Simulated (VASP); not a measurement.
# KBr: how does this run end? (molecular dynamics at constant energy)

KBr, Fm-3m (no. 225), 8 atoms in the cell. LDA, molecular dynamics; PAW potentials Br, K_pv (LDA set).

INCAR:
```
SYSTEM = KBr
GGA = CA ; PREC = Normal
ENCUT = 220 ; EDIFF = 0.1
NELM = 60 ; ALGO = Normal
LREAL = Auto ; LASPH = .True.
ISMEAR = 0 ; SIGMA = 0.05
ISYM = 0 ; LWAVE = .False.
LCHARG = .False. ; IBRION = 0
NSW = 40 ; POTIM = 1.5
TEBEG = 1400 ; MDALGO = 1
ANDERSEN_PROB = 0.0 ; ISIF = 2
RANDOM_SEED = 133114 0 0 ; KPAR = 4
```

KPOINTS:
```
Automatic mesh
0
Monkhorst-Pack
  2 2 2
  0 0 0
```

POSCAR:
```
KBr
1.0
    6.6000000000      0.0000000000      0.0000000000
    0.0000000000      6.6000000000      0.0000000000
    0.0000000000      0.0000000000      6.6000000000
Br K
4 4
Direct
    0.5000000000      0.0000000000      0.0000000000
    0.5000000000      0.5000000000      0.5000000000
    0.0000000000      0.0000000000      0.5000000000
    0.0000000000      0.5000000000      0.0000000000
    0.0000000000      0.0000000000      0.0000000000
    0.0000000000      0.5000000000      0.5000000000
    0.5000000000      0.0000000000      0.5000000000
    0.5000000000      0.5000000000      0.0000000000
```

Commands:
```
cat potpaw_LDA.64/Br/POTCAR potpaw_LDA.64/K_pv/POTCAR > POTCAR
mpirun -np 4 vasp_std > vasp.out
```

## Answer

The run ends normally, but its results are wrong: spread of the conserved energy 0.87 in place of 0.04 meV/atom.

Cause: electronic threshold far too loose.

Changes that mend it:
```
- EDIFF = 0.1
+ EDIFF = 1e-05
+ NELMIN = 4
```

The working inputs serve as the yardstick here. Their own meshes and cutoffs needn't be converged.

Run times: 3 timed runs behind this (inputs of 8 atoms) needed 14 s to 11 min of wall time each, on 4 MPI ranks of Intel Xeon 6975P-C (Granite Rapids). Of these: LDA relaxation, 11 min. The hosts were shared, so the times are rough.
